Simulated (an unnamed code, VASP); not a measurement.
**Hf: VASP and the unnamed code over several settings**

```xyz
1
Lattice="0.0000 2.2051 2.2051 2.2051 0.0000 2.2051 2.2051 2.2051 0.0000" Properties=species:S:1:pos:R:3 pbc="T T T"
Hf    0.0000    0.0000    0.0000
```

This isn't the form of Hf at room conditions, which is hcp.

Single points on this cell with VASP 6.6.1 and the unnamed code. Each row is one pair of runs. Alike in all rows: spin: off; k mesh: 10 × 10 × 10; smearing: fermi-dirac, width 0.05 eV.

```tsv
level	VASP's potentials, cutoff	unnamed code's potentials, cutoff	gap on the k mesh at the Fermi level (eV), VASP	gap on the k mesh at the Fermi level (eV), the unnamed code	pressure (GPa), VASP	pressure (GPa), the unnamed code
r2SCAN	VASP PAW PBE potentials, release 64 (Hf_pv), 520 eV	unnamed-code PAW, 500 eV	none	none	4.3	4.8
LDA	VASP PAW LDA potentials, release 64 (Hf_pv), 520 eV	unnamed-code PAW, 420 eV	none	none	-3.6	-3.7
PBEsol	VASP PAW PBE potentials, release 64 (Hf_pv), 520 eV	unnamed-code PAW, 420 eV	none	none	0.1	0.5
```

Pressure (GPa): the two programs differ by at most 0.47.

A gap of «none» marks a metal or a gap that the smearing closes.

Caveats: the PAW data sets were made with another functional, which shifts forces and pressure a little (VASP); the PAW data sets come from PBE, with cores solved anew for the run's functional, which leaves a small shift of forces and pressure (unnamed code).

Wall times: PBEsol single point in the unnamed code, 1.2 s on 2 threads. Between them, the runs used 1 to 2 threads of various Arm Neoverse and Intel Xeon processors. The hosts were shared, and the unnamed code was a development build.
